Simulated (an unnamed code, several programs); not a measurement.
An 8-atom cell of ZnSnAs2 started from a crystallographic database, relaxed with r2SCAN in the unnamed code (plane waves, PAW): it is tetragonal, I-42d (No. 122); conventional cell a = 5.864 Å, c = 11.769 Å, 25.29 Å³ an atom. Around Zn lie 4 As at 2.47 Å; around Sn lie 4 As at 2.62 Å; around As lie 2 Zn at 2.47 Å and 2 Sn at 2.62 Å. The cell was then scaled with its shape and fractional coordinates held, which makes it stiffer than a relaxed compression. (Simulation; spin polarisation is off.)

```tsv
V (Å³/atom)	E (meV/atom)
23.777	20.12
25.294	0.00
26.053	4.32
26.812	16.26
```

(1) Pass a cubic E = c₀ + c₁u + c₂u² + c₃u³, with u = V − 25.484 Å³, through these points.

(2) Where is the minimum, and what bulk modulus follows?

(3) Predict the energy and the pressure at the withheld volume, 24.535 Å³.

## Answers

(1) c₀ = 0.29, c₁ = +2.962, c₂ = 7.578, c₃ = -0.5649 (meV and Å³).

(2) dE/du = 0 at u = -0.191, so V₀ = 25.29 Å³. B = V₀ d²E/dV² = 25.29 × (2c₂ + 6c₃u) = 25.29 × 15.804 = 400 meV/Å³, and 1 meV/Å³ is 0.16022 GPa: 64 GPa. A third-order Birch-Murnaghan fit to all five points gives 25.29 Å³ and 63 GPa.

(3) With u = -0.949: E ≈ 4.79 meV and P = −dE/dV ≈ +2.07 GPa. The run gives 4.71 meV and, from its stress, +2.06 GPa.

Time and hardware: 5 of the runs behind this (r2SCAN single point; inputs of 8 atoms) needed 41 to 50 s of wall time each (median 48 s), on 2 threads of Arm Neoverse V1. Launch command: `dft run input.yaml --threads 2 --pin off --max-ram 3686MiB --backend cpu --events-out ev --progress --plain --runs-dir out`. The hosts were shared, so the times are rough. The unnamed code was a development build.
